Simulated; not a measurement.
A plane-wave DFT run (scalar-relativistic PAW potentials unless the input names others): input and command.

```yaml
crystal:
  lattice:
    - [4.2212954719, 0.0, 0.0]
    - [-2.1106477359, 3.6557491155, 0.0]
    - [0.0, 0.0, 4.1974056089]
  atoms:
    - { symbol: Bi, position: [0.3333333333, 0.6666666667, 0.25] }
    - { symbol: Bi, position: [0.6666666667, 0.3333333333, 0.75] }
basis:
  ecutwfc: 500
kpoints:
  mp_grid: { grid: [1, 1, 1] }
hamiltonian:
  xc: r2scan
scf:
  occupations: { method: gaussian, width: 0.1 }
  max_iter: 100
output:
  forces: true
  eigenvalues: true
  stress: true
```

```bash
dft run input.yaml --threads 1 --pin off --max-ram 2560MiB --backend cpu --events-out ev --progress --plain --runs-dir out
```

Abridged log:
```
Pseudopotentials: kind: paw
Pseudopotential: Bi, paw, valence charge 15, recommended cutoff 500 eV (meta_gga)
Functional definition: r2SCAN
Crystal: 2 atoms, lattice volume = 64.774 Å³
Basis set: ecut = 500 eV, 1677 PW (Γ), exchange–correlation on 128×128×128 points (64 copies of the dense FFT grid, shifted against one another)
Bands: 19, of which v1, the nominal top of the filled ones, is band 15 counted from 1 (14 counted from 0)
Symmetry: 24 space group operations
Space group: P63/mmc (ITA 194), of the structure as read, at distance tolerance 4.0e-5 Å
k-points: 1
Initial density: superposition of atomic densities (neutral atoms: chi_scale 0, normalization atom), corrected by the library's trained network
Initial wavefunctions: pseudopotential atomic-orbital guess
Functional: x = r2scan, c = r2scan; τ floored in thin density (d = 2e-4 eV/Å³)
SCF iter   1: F=—  HF=-24815.628054 eV  |F-HF|=—  |Δ(HF+E_count)|=         —  Δρ=2.80e-2  dr2=8.20e-1  dr2_τ=1.12e-2  ethr=1.77e-3  ⟨swp⟩=8.0  Hψ=117  notcnv=0
SCF iter   2: F=—  HF=-24815.790285 eV  |F-HF|=—  |Δ(HF+E_count)|=   1.62e-1  Δρ=1.75e-2  dr2=3.04e-1  dr2_τ=2.78e-3  ethr=1.77e-3  ⟨swp⟩=2.0  Hψ=31  notcnv=0
SCF iter   3: F=—  HF=-24815.831079 eV  |F-HF|=—  |Δ(HF+E_count)|=   4.08e-2  Δρ=2.03e-3  dr2=4.86e-3  dr2_τ=1.60e-4  ethr=1.01e-3  ⟨swp⟩=3.0  Hψ=28  notcnv=0
SCF iter   4: F=—  HF=-24815.831659 eV  |F-HF|=—  |Δ(HF+E_count)|=   5.81e-4  Δρ=6.29e-4  dr2=2.49e-4  dr2_τ=5.76e-6  ethr=1.62e-5  ⟨swp⟩=3.0  Hψ=34  notcnv=0
SCF iter   5: F=—  HF=-24815.832035 eV  |F-HF|=—  |Δ(HF+E_count)|=   3.75e-4  Δρ=8.45e-5  dr2=5.02e-6  dr2_τ=2.59e-7  ethr=8.31e-7  ⟨swp⟩=2.0  Hψ=24  notcnv=0
SCF iter   6: F=—  HF=-24815.832095 eV  |F-HF|=—  |Δ(HF+E_count)|=   6.04e-5  Δρ=1.25e-5  dr2=5.47e-8  dr2_τ=2.79e-9  ethr=3.33e-10  ⟨swp⟩=6.0  Hψ=119  notcnv=0
SCF iter   7: F=-24815.832095 eV  HF=-24815.832095 eV  |F-HF|=1.08e-9  |Δ(HF+E_count)|=   1.29e-7  Δρ=1.30e-6  dr2=8.39e-10  dr2_τ=6.55e-11  ethr=1.82e-10  ⟨swp⟩=3.0  Hψ=63  notcnv=0
SCF 1 converged in 7 iterations: F = -24815.832095 eV  dr2 = 8.39e-10
SCF converged after 7 iterations
Free energy (F): -24815.832095 eV
Harris-Foulkes:  -24815.832095 eV  (|F-HF|=1.08e-9)
Internal energy: -24815.832095 eV  (E = F + TS)
E sigma→0 (E₀):  -24815.832095 eV
Fermi energy:    12.032582 eV
--- Forces (eV/Å), atoms counted from 1 ---
  atom   1  Bi     0.00000000     0.00000000     0.00000000
  atom   2  Bi     0.00000000     0.00000000     0.00000000
--- Stress (GPa, compression-positive) ---
       31.326363       0.000000       0.000000
        0.000000      31.326363       0.000000
        0.000000       0.000000      18.382901
  P = ⅓ Tr σ = 27.0119 GPa (270.119 kbar)
```

What should be changed?

The fault is one k-point for a small cell (kpoints.mp_grid.grid: [12, 12, 10] → [1, 1, 1], the first being the value of the sound run). Setting it back cures it. The run converged all the same, with an energy at zero smearing 3.0 eV/atom above the reference's, pressure 27.01 GPa, largest force 0.000 eV/Å, gap on the mesh 3.43 eV, so convergence alone doesn't show that an input is right. A reference run on usual settings, whose relaxation ended at this geometry, converged, and the end of its own relaxation has pressure 3.26 GPa, largest force 0.000 eV/Å, no gap on the mesh (its cell was held, or driven to that pressure on purpose).

The run took 1.1 s on 1 thread of Intel(R) Xeon(R) Platinum 8488C (Sapphire Rapids), with other jobs on the host, peak memory 0.42 GiB.